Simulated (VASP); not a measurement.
# MoSe₂: energy and pressure at two fixed cells, by functional and dispersion

MoSe₂, P1 (no. 1), 6 atoms in the cell.

The cell is changed on purpose: last atom moved by 0.05 Å along a1+a2+a3.

| Functional | Dispersion | Energy of the cell in POSCAR.step1 less that of the cell in POSCAR.step2 (eV/atom) | Pressure on the cell in POSCAR.step2 (GPa) | Gap of the cell in POSCAR.step2 on the mesh (eV) |
|---|---|---|---|---|
| PBE, LTSSURF = False | TS | -0.0177 | 6.7 | 0.99 |
| PBE, LTSSURF = True | TS | -0.0177 | 6.7 | 0.99 |
| PBE, VDW_SR = 1.0 | D3 | -0.0153 | 6.1 | 0.99 |
| PBE, VDW_SR = 1.217 | D3 | -0.0179 | 6.9 | 0.99 |
| PBE, VDW_SR = 1.4 | D3 | -0.0198 | 7.4 | 0.99 |
| vdW-DF2, ZAB_VDW = -0.8491 | in the functional | -0.0651 | 19.8 | 0.95 |
| vdW-DF2, ZAB_VDW = -1.3 | in the functional | -0.0661 | 20.0 | 0.95 |
| vdW-DF2, ZAB_VDW = -1.8867 | in the functional | -0.0672 | 20.3 | 0.95 |

## Input of the first row

INCAR:
```
SYSTEM = MoSe2
PREC = Accurate
ENCUT = 520
EDIFF = 1E-7
ISMEAR = 0
SIGMA = 0.02
LREAL = .False.
LASPH = .True.
GGA_COMPAT = .False.
ALGO = Normal
NELM = 150
ISIF = 2
LWAVE = .False.
LCHARG = .False.
GGA = PE
IVDW = 2
LTSSURF = .False.
NBANDS = 35
KPAR = 4
```

KPOINTS:
```
k-points
0
Gamma
  7 7 2
```

POSCAR.step1:
```
MoSe2
1.0
    3.3205565728      0.0000000000      0.0000000000
   -1.6602782864      2.8756863467      0.0000000000
    0.0000000000      0.0000000000     13.0277310792
Mo Se
2 4
Direct
    0.6666666700      0.3333333300      0.7500000000
    0.3333333300      0.6666666700      0.2500000000
    0.6666666700      0.3333333300      0.3750000000
    0.3333333300      0.6666666700      0.8750000000
    0.6666666700      0.3333333300      0.1250000000
    0.3370892200      0.6704225500      0.6287558900
```

POSCAR.step2:
```
MoSe2
1.0
    3.2880000000      0.0000000000      0.0000000000
   -1.6440000000      2.8474915276      0.0000000000
    0.0000000000      0.0000000000     12.9000000000
Mo Se
2 4
Direct
    0.6666666700      0.3333333300      0.7500000000
    0.3333333300      0.6666666700      0.2500000000
    0.6666666700      0.3333333300      0.3750000000
    0.3333333300      0.6666666700      0.8750000000
    0.6666666700      0.3333333300      0.1250000000
    0.3370892200      0.6704225500      0.6287558900
```

Commands (each step's output is kept before the next begins):
```
cat potpaw_PBE.64/Mo_sv/POTCAR potpaw_PBE.64/Se/POTCAR > POTCAR
cp POSCAR.step1 POSCAR
mpirun -np 4 vasp_std > vasp.out
rm WAVECAR CHG
cp POSCAR.step2 POSCAR
mpirun -np 4 vasp_std > vasp.out
```

Changes of the last row against the first:
```
(all steps)
- GGA = PE
- IVDW = 2
- LTSSURF = False
+ GGA = ML
+ LUSE_VDW = True
+ AGGAC = 0.0
+ ZAB_VDW = -1.8867
```

VASP 6.6.1 took 164 s on 4 cores (Intel Xeon Platinum 8259CL @ 2.50GHz (Skylake/Cascade Lake)), a shared host.
